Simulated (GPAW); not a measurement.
Here is a GPAW 26.7.0 calculation.

File run.py:

```python
from ase import Atoms
from ase.eos import EquationOfState
from ase.io import Trajectory
from ase.units import GPa
from ase.parallel import parprint
from gpaw import GPAW, PW

atoms = Atoms(['Nb', 'Al', 'Al', 'Al'],
              cell=[[-1.9169829227, 1.9169829227, 4.2924503537],
                    [1.9169829227, -1.9169829227, 4.2924503537],
                    [1.9169829227, 1.9169829227, -4.2924503537]],
              scaled_positions=[[0.0, 0.0, 0.0],
                                [0.25, 0.75, 0.5],
                                [0.75, 0.25, 0.5],
                                [0.5, 0.5, 0.0]],
              pbc=True)

traj = Trajectory('eos.traj', 'w')
volumes, energies = [], []
for x in [0.94, 0.96, 0.98, 1.0, 1.02, 1.04, 1.06]:
    a = atoms.copy()
    a.set_cell(atoms.cell * x**(1 / 3), scale_atoms=True)
    calc = GPAW(mode=PW(600),
                xc='MGGA_X_R2SCAN+MGGA_C_R2SCAN',
                kpts={'size': (7, 7, 7), 'gamma': True},
                occupations={'name': 'fermi-dirac', 'width': 0.05},
                nbands=24,
                convergence={'density': 1e-05, 'energy': 1e-05},
                maxiter=150,
                txt=f'eos-{x:.2f}.txt')
    a.calc = calc
    energies.append(a.get_potential_energy(force_consistent=True))
    volumes.append(a.get_volume())
    p = -a.get_stress()[:3].mean() / GPa
    calc.write(f'eos-{x:.2f}.gpw')
    traj.write(a)
    parprint(f'{x:.2f} {volumes[-1]:10.4f} A^3 {energies[-1]:14.6f} eV {p:9.3f} GPa', flush=True)

v0, e0, B = EquationOfState(volumes, energies, eos='birchmurnaghan').fit()
parprint(f'V0 = {v0:.4f} A^3, E0 = {e0:.6f} eV, B0 = {B / GPa:.2f} GPa')
```

Potentials or basis: GPAW PAW data sets (gpaw-data 1.2.1), pw.

The run is started by

```bash
$ OMP_NUM_THREADS=1 mpirun -n 4 gpaw python run.py
```

Predict the bulk modulus at fixed shape and positions.

137 GPa (rough).

Predict the equilibrium volume.

15.78 Å³/atom (rough: see the caveat).

Energy against volume, from the lowest point:
| volume (Å³/atom) | energy (meV/atom) |
| --- | --- |
| 14.828 | 27.15 |
| 15.143 | 11.71 |
| 15.459 | 2.87 |
| 15.774 | 0.00 |
| 16.089 | 2.54 |
| 16.405 | 9.95 |
| 16.720 | 21.78 |

Caveat: the cell was scaled at fixed shape and fractional positions, which overstates the stiffness of a crystal with free parameters, most of all of layers and chains; the PAW data sets were made with another functional, which shifts forces and pressure a little.

The r2SCAN equation of state behind this (4 atoms in its input) took 4.8 min of wall time on 4 MPI ranks of Arm Neoverse V2. The host was shared with other jobs, which can slow a run.
